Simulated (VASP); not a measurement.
A run of VASP 6.6.1:

Contents of INCAR:

```
SYSTEM = SiRu
ALGO = Fast
EDIFF = 1E-6
EDIFFG = -0.005
ENCUT = 600
GGA = PE
IBRION = 2
ISIF = 3
ISMEAR = 0
LASPH = .TRUE.
LCHARG = .FALSE.
LREAL = .FALSE.
LWAVE = .FALSE.
NELM = 100
NSW = 100
PREC = Accurate
SIGMA = 0.1
```

File KPOINTS:

```
k-points
0
G
  14 14 14
  0 0 0
```

The input POSCAR:

```
SiRu
1.0
    2.9161240700      0.0000000000      0.0000000000
    0.0000000000      2.9161240700      0.0000000000
    0.0000000000      0.0000000000      2.9161240700
Si Ru
1 1
Direct
    0.5000000000      0.5000000000      0.5000000000
    0.0000000000      0.0000000000      0.0000000000
```

Potentials or basis: VASP PAW PBE potentials, release 64 (Si, Ru_pv).

Launch:

```bash
$ cat potpaw_PBE.64/Si/POTCAR potpaw_PBE.64/Ru_pv/POTCAR > POTCAR
$ mpirun -np 1 vasp_std > vasp.out
```

Hardware: 1 thread of Intel(R) Xeon(R) Platinum 8488C (Sapphire Rapids) (shared host).

How long does it take, and how much memory?

Run time: 40 s on 1 thread of Intel(R) Xeon(R) Platinum 8488C (Sapphire Rapids) (shared host), peak memory 0.18 GiB. Counts: scf iterations 33, k points 120, ion steps 3.
